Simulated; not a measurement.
**Stress against strain in BaTiO3**

```
CELL_PARAMETERS angstrom
3.98410 0.00000 0.00000
0.00000 2.83705 2.84580
0.00000 -2.83705 2.84580
ATOMIC_POSITIONS crystal
Ba 0.00000 0.00000 0.00000
Ti 0.50000 0.50790 0.50790
O 0.00000 0.49210 0.49210
O 0.50000 0.50251 0.99371
O 0.50000 0.99371 0.50251
```

Atom numbers follow the list: Ba1, Ti2, O3, O4, O5.

The cell is COD entry 9016084, as deposited and not checked against the literature; nothing was relaxed.

Spin–orbit coupling is left out, though it moves levels of the heavy atoms by tenths of an eV or more.

Computed with DFT, PBE, all-electron LAPW, scalar-relativistic.

The runs use a Γ-centred 8×8×8 k mesh, Fermi–Dirac smearing of 0.05 eV, basis error target 1 meV/atom, no spin polarisation.

The strain is applied along the Cartesian axes of the cell as listed (the other components stay zero). Fractional coordinates are held (clamped ions).

σ is the change of stress from the unstrained cell, whose pressure is 1.93 GPa (positive in compression); in σ tension is positive, so slopes are stress–strain coefficients at that pressure.

Only quantities that a quadratic follows smoothly over the whole series are listed; rougher ones are left out.

| εzz | σzz (GPa) | σxx (GPa) |
| --- | --- | --- |
| -0.0300 | -10.50 | -3.53 |
| -0.0200 | -6.77 | -2.30 |
| 0.0000 | 0.00 | 0.00 |
| 0.0100 | 3.08 | 1.07 |
| 0.0200 | 5.96 | 2.08 |
| 0.0300 | 8.67 | 3.05 |

**Question.** Fit the series and read off the stiffness at zero strain.

**Answer.** Least-squares fits y = p0 + p1 x + p2 x² to the rows give σzz (GPa): p1 = 319, p2 = -1000; σxx (GPa): p1 = 110, p2 = -270. So C33 = 319 GPa and C13 = 110 GPa, for these axes.

**Question.** One run, at εzz = -0.0100, is withheld. Predict its row.

**Answer.** The fits give -3.30, -1.12; the run gave -3.28, -1.12.

Cost: 7 timed runs behind this (inputs of 5 atoms) took 73 to 92 s of wall time each (median 83 s), on 2 threads of Intel Xeon 6975P-C (Granite Rapids). Launch command: `dft run input.yaml --threads 2 --pin off --max-ram 6144MiB --backend cpu --events-out ev --progress --plain --runs-dir out`. The hosts were shared, and the program was a development build.
